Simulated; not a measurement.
# GaP: stress in a strained cell

Aim: deform GaP (equal xy, yz and zx engineering shear strains of -3 %) and compute stress, forces and field gradients with LAPW, PAW and all-electron datasets made for the crystal.

Program: an electronic-structure code. Level of theory: DFT PBE, scalar-relativistic. These are calculated values, not measurements.

## Step 1: Starting point

It takes space group F-43m (No. 216, cubic). The conventional cell has a = 5.451 Å, b = 5.451 Å, c = 5.451 Å, α = 90.00°, β = 90.00°, γ = 90.00°. Ga (site symmetry -43m) is surrounded by 4 P at 2.36 Å. Around P (site symmetry -43m) lie 4 Ga at 2.36 Å.

Structure file:

```cif
data_structure
_symmetry_space_group_name_H-M 'F-43m'
_symmetry_Int_Tables_number 216
_cell_length_a 5.4505
_cell_length_b 5.4505
_cell_length_c 5.4505
_cell_angle_alpha 90.000
_cell_angle_beta 90.000
_cell_angle_gamma 90.000
_cell_volume 161.92
loop_
_atom_site_label
_atom_site_type_symbol
_atom_site_symmetry_multiplicity
_atom_site_Wyckoff_symbol
_atom_site_fract_x
_atom_site_fract_y
_atom_site_fract_z
_atom_site_occupancy
Ga1 Ga 4 a 0.00000 0.00000 0.00000 1
P1 P 4 c 0.25000 0.25000 0.25000 1
```

The file gives the conventional cell by its symmetry; the runs use the cell typed in the input.

Atoms are numbered in the order of the input: Ga1, P2.

## Step 2: The deformed structure

Space group F-43m before, R3m after.

## Step 3: All-electron LAPW

input.yaml

```yaml
crystal:
  lattice:
    - [-0.0817575, 2.68437125, 2.68437125]
    - [2.68437125, -0.0817575, 2.68437125]
    - [2.68437125, 2.68437125, -0.0817575]
  atoms:
    - { symbol: Ga, position: [0.0, 0.0, 0.0] }
    - { symbol: P, position: [0.75, 0.75, 0.75] }
kpoints:
  mp_grid: { grid: [10, 10, 10] }
  band_path:
    path:
      - [0.0, 0.0, 0.0]
      - [0.5, 0.5, 0.5]
      - [0.2579113083, 0.5, 0.7420886917]
      - [-0.2579113083, 0.2579113083, 0.5]
      - [0.0, 0.0, 0.5]
      - [0.0, 0.0, 0.0]
      - [-0.3789556542, 0.0, 0.3789556542]
      - [0.0, 0.3789556542, 0.6210443458]
      - [0.0, 0.5, 0.5]
    npoints: 5
scf:
  occupations: { method: fermi_dirac, width: 0.05 }
hamiltonian:
  xc: pbe
  pseudopotentials: { kind: all_electron, lapw: { basis_error: 0.0005 } }
output:
  forces: true
  stress: true
  eigenvalues: true
```

Started as:

```bash
> dft run input.yaml --threads 1 --pin off --max-ram 3072MiB --backend cpu --events-out ev --progress --plain --runs-dir out
```

The program printed, cut to the lines that bear on the results:

```text
LAPW: plane waves up to 9.285 Å⁻¹, error target 5.0e-4 eV per atom; small_component_spin mean_spin; P in spheres of 1.037 Å, 13 of its electrons in bands, Dirac shells []; Ga in spheres of 1.253 Å, 21 of its electrons in bands, Dirac shells []
[...]
Pseudopotentials: kind: all_electron
Pseudopotential: Ga, LAPW, valence charge 21, Koelling and Harmon's equation, gaussian nucleus
Pseudopotential: P, LAPW, valence charge 13, Koelling and Harmon's equation, gaussian nucleus
Functional definition: PBE
[...]
Crystal: 2 atoms, lattice volume = 40.453 Å³
Basis set: ecut = 328.49178397405603 eV, 537 PW (Γ), exchange–correlation at level 2
Bands: 21, of which v1, the nominal top of the filled ones, is band 17 counted from 1 (16 counted from 0)
Symmetry: 6 space group operations
Space group: R3m (ITA 160), of the structure as read, at distance tolerance 3.4e-5 Å
k-points: 116 of 1000 (time reversal used)
[...]
SCF iter   1: F=—  HF=-62209.913776 eV  |F-HF|=—  |Δ(HF+E_count)|=         —  Δρ=3.96e-2  dr2=8.71e-1  ethr=2.56e-3  ⟨swp⟩=2.0  Hψ=16423  notcnv=0
[...]
the basis was enlarged: its passes take 345.7 KiB over the memory plan, 1 of 1 planned eigensolver slots
[...]
SCF iter   7: F=-62209.641881 eV  HF=-62209.641881 eV  |F-HF|=5.26e-8  |Δ(HF+E_count)|=   2.16e-6  Δρ=1.07e-5  dr2=4.92e-8  ethr=3.46e-9  ⟨swp⟩=3.0  Hψ=7072  notcnv=0
[...]
NSCF: frozen V_eff on 41 k-points
SCF converged after 7 iterations
Free energy (F): -62209.641881 eV
[...]
E sigma→0 (E₀):  -62209.641881 eV
Entropy (-TS):   -0.000000 eV (-0.000 meV/atom)
Fermi energy:    9.230829 eV
[...]
--- Forces (eV/Å), atoms counted from 1 ---
  atom   1  Ga     0.28268721     0.28268721     0.28268721
  atom   2  P     -0.28264103    -0.28264103    -0.28264103
[...]
--- Stress (GPa, compression-positive) ---
        2.833925       2.936150       2.936150
        2.936150       2.833925       2.936150
        2.936150       2.936150       2.833925
  P = ⅓ Tr σ = 2.8339 GPa (28.339 kbar)
--- Band table (eV; the first three rows and the last of 116) ---
  k-point 0: bands = ["-159.2048", "-134.7961", "-109.6817", "-109.6817", "-109.6753", "-85.5299", "-85.5299", "-85.5228", "-6.0058", "-5.9885", "-5.9885", "-5.8933", "-5.8933", "-3.9637", "8.4983", "8.4983", "8.6027", "10.2955", "12.2154", "12.2154", "12.9672"]
[...]
```

It took 34 s on 1 thread of Intel Xeon Platinum 8488C (Sapphire Rapids), shared host; peak memory 0.47 GiB.

This run gives: pressure 2.83 GPa; gap 1.25 eV, indirect from Γ to T; largest force 0.490 eV/Å.

## Step 4: PAW on the default files

input.yaml

```yaml
crystal:
  lattice:
    - [-0.0817575, 2.68437125, 2.68437125]
    - [2.68437125, -0.0817575, 2.68437125]
    - [2.68437125, 2.68437125, -0.0817575]
  atoms:
    - { symbol: Ga, position: [0.0, 0.0, 0.0] }
    - { symbol: P, position: [0.75, 0.75, 0.75] }
kpoints:
  mp_grid: { grid: [10, 10, 10] }
scf:
  occupations: { method: fermi_dirac, width: 0.05 }
hamiltonian:
  xc: pbe
  pseudopotentials: { kind: paw }
output:
  forces: true
  stress: true
  eigenvalues: true
  efg: { contact_densities: true }
```

Started as:

```bash
> dft run input.yaml --threads 1 --pin off --max-ram 3072MiB --backend cpu --events-out ev --progress --plain --runs-dir out
```

The program printed, cut to the lines that bear on the results:

```text
[...]
Pseudopotentials: kind: paw
Pseudopotential: Ga, paw, valence charge 13, recommended cutoff 420 eV (normal)
Pseudopotential: P, paw, valence charge 5, recommended cutoff 420 eV (normal)
[... 1 set-up line as earlier in the session ...]
[...]
Crystal: 2 atoms, lattice volume = 40.453 Å³
Basis set: ecut = 420 eV, 803 PW (Γ), exchange–correlation on 54×54×54 points (8 copies of the dense FFT grid, shifted against one another)
Bands: 13, of which v1, the nominal top of the filled ones, is band 9 counted from 1 (8 counted from 0)
[... 2 set-up lines as earlier in the session ...]
k-points: 116 of 1000 (time reversal used)
[...]
SCF iter   1: F=—  HF=-4539.517480 eV  |F-HF|=—  |Δ(HF+E_count)|=         —  Δρ=1.54e-3  dr2=1.29e-3  ethr=1.77e-3  ⟨swp⟩=6.2  Hψ=10027  notcnv=0
[...]
Fermi energy:    7.785299 eV
[...]
--- Forces (eV/Å), atoms counted from 1 ---
  atom   1  Ga     0.28384899     0.28384899     0.28384899
  atom   2  P     -0.28385419    -0.28385419    -0.28385419
[...]
--- Stress (GPa, compression-positive) ---
        2.857764       2.943187       2.943187
        2.943187       2.857764       2.943187
        2.943187       2.943187       2.857764
  P = ⅓ Tr σ = 2.8578 GPa (28.578 kbar)
--- PAW observables at the nuclei: V_zz in 10²¹ V/m², potentials from the cell's mean, atoms counted from 1 ---
  atom   1  Ga V_zz =    -2.703118   η = 0.0000   by run symmetry: allowed
            electrostatic potential = -4130.249914 V   contact ρ = 187415.003405 e/Å³
  atom   2  P  V_zz =    -1.104327   η = 0.0000   by run symmetry: allowed
            electrostatic potential = -1494.598844 V   contact ρ = 16019.281810 e/Å³
--- Band table (eV; the first three rows and the last of 116) ---
  k-point 0: bands = ["-7.4560", "-7.4389", "-7.4389", "-7.3431", "-7.3431", "-5.4082", "7.0538", "7.0538", "7.1589", "8.8490", "10.7678", "10.7678", "11.5192"]
[...]
```

Wall time 4.8 s (1 thread of Intel Xeon Platinum 8488C (Sapphire Rapids), shared host); peak memory 0.44 GiB.

Read from it: pressure 2.86 GPa; gap on the k mesh 1.24 eV; largest force 0.492 eV/Å; Vzz Ga1 -2.70 (η = 0.00), P2 -1.10 (η = 0.00) (10²¹ V/m²).

## Step 5: All-electron PAW on datasets made for the crystal

input.yaml: that of step 4 with these lines changed.

```diff
@@ -14,3 +14,3 @@
   xc: pbe
-  pseudopotentials: { kind: paw }
+  pseudopotentials: { kind: all_electron, datasets: crystal }
 output:
```

Started as:

```bash
> dft run input.yaml --threads 1 --pin off --max-ram 3072MiB --backend cpu --events-out ev --progress --plain --runs-dir out
```

The program printed, cut to the lines that bear on the results:

```text
[...]
[... 1 set-up line as earlier in the session ...]
Pseudopotential: Ga, paw, valence charge 13, recommended cutoff 260 eV (normal), Koelling and Harmon's equation, gaussian nucleus
Pseudopotential: P, paw, valence charge 5, recommended cutoff 260 eV (normal), Koelling and Harmon's equation, gaussian nucleus
[... 1 set-up line as earlier in the session ...]
[...]
Crystal: 2 atoms, lattice volume = 40.453 Å³
Basis set: ecut = 260 eV, 381 PW (Γ), exchange–correlation on 40×40×40 points (8 copies of the dense FFT grid, shifted against one another)
Bands: 13, of which v1, the nominal top of the filled ones, is band 9 counted from 1 (8 counted from 0)
[... 2 set-up lines as earlier in the session ...]
k-points: 116 of 1000 (time reversal used)
[...]
--- Forces (eV/Å), atoms counted from 1 ---
  atom   1  Ga     0.28281728     0.28281728     0.28281728
  atom   2  P     -0.28282467    -0.28282467    -0.28282467
[...]
--- Stress (GPa, compression-positive) ---
        2.831090       2.936976       2.936976
        2.936976       2.831090       2.936976
        2.936976       2.936976       2.831090
  P = ⅓ Tr σ = 2.8311 GPa (28.311 kbar)
--- PAW observables at the nuclei: V_zz in 10²¹ V/m², potentials from the cell's mean, atoms counted from 1 ---
  atom   1  Ga V_zz =    -2.696277   η = 0.0000   by run symmetry: allowed
            electrostatic potential = -4130.206730 V   contact ρ = 187484.692664 e/Å³
  atom   2  P  V_zz =    -1.106378   η = 0.0000   by run symmetry: allowed
            electrostatic potential = -1494.397622 V   contact ρ = 16032.231321 e/Å³
--- Band table (eV; the first three rows and the last of 116) ---
  k-point 0: bands = ["-6.0054", "-5.9882", "-5.9882", "-5.8930", "-5.8930", "-3.9636", "8.4984", "8.4984", "8.6028", "10.2957", "12.2154"]
[...]
```

Run time: 13 s. Hardware: 1 thread of Intel Xeon Platinum 8488C (Sapphire Rapids), shared host; peak memory 0.57 GiB.

Read from it: pressure 2.83 GPa; gap on the k mesh 1.25 eV; largest force 0.490 eV/Å; Vzz Ga1 -2.70 (η = 0.00), P2 -1.11 (η = 0.00) (10²¹ V/m²).

## Step 6: Side by side

Stress (GPa, compression positive):

| method | xx | yy | zz | yz | xz | xy |
| --- | --- | --- | --- | --- | --- | --- |
| LAPW | 2.83 | 2.83 | 2.83 | 2.94 | 2.94 | 2.94 |
| PAW | 2.86 | 2.86 | 2.86 | 2.94 | 2.94 | 2.94 |
| crystal datasets | 2.83 | 2.83 | 2.83 | 2.94 | 2.94 | 2.94 |

Forces (eV/Å):

| atom | LAPW x | LAPW y | LAPW z | PAW x | PAW y | PAW z | crystal datasets x | crystal datasets y | crystal datasets z |
| --- | --- | --- | --- | --- | --- | --- | --- | --- | --- |
| Ga1 | 0.283 | 0.283 | 0.283 | 0.284 | 0.284 | 0.284 | 0.283 | 0.283 | 0.283 |
| P2 | -0.283 | -0.283 | -0.283 | -0.284 | -0.284 | -0.284 | -0.283 | -0.283 | -0.283 |

| method | pressure (GPa) | gap on the k mesh (eV) | largest force (eV/Å) | Vzz Ga1 (10²¹ V/m²) | Vzz P2 (10²¹ V/m²) | SCF cycles, all passes |
| --- | --- | --- | --- | --- | --- | --- |
| LAPW | 2.83 | 1.25 | 0.490 | – | – | 7 |
| PAW | 2.86 | 1.24 | 0.492 | -2.70 | -1.10 | 6 |
| crystal datasets | 2.83 | 1.25 | 0.490 | -2.70 | -1.11 | 7 |

## Step 7: Results

```
                                 quantity                                           value
                                 pressure  LAPW 2.83, PAW 2.86, crystal datasets 2.83 GPa
largest shear or deviatoric stress (LAPW)                                        2.94 GPa
```

What this shows: The largest part of the stress beyond the pressure is 2.94 GPa in size; the atoms are carried along and not relaxed. No run of the undeformed cell stands beside it, so the pressure holds what the given cell had before the change. PAW: stress within 0.02 GPa of LAPW, forces within 1 meV/Å. Crystal datasets: stress within 0.01 GPa of LAPW, forces within 1 meV/Å.
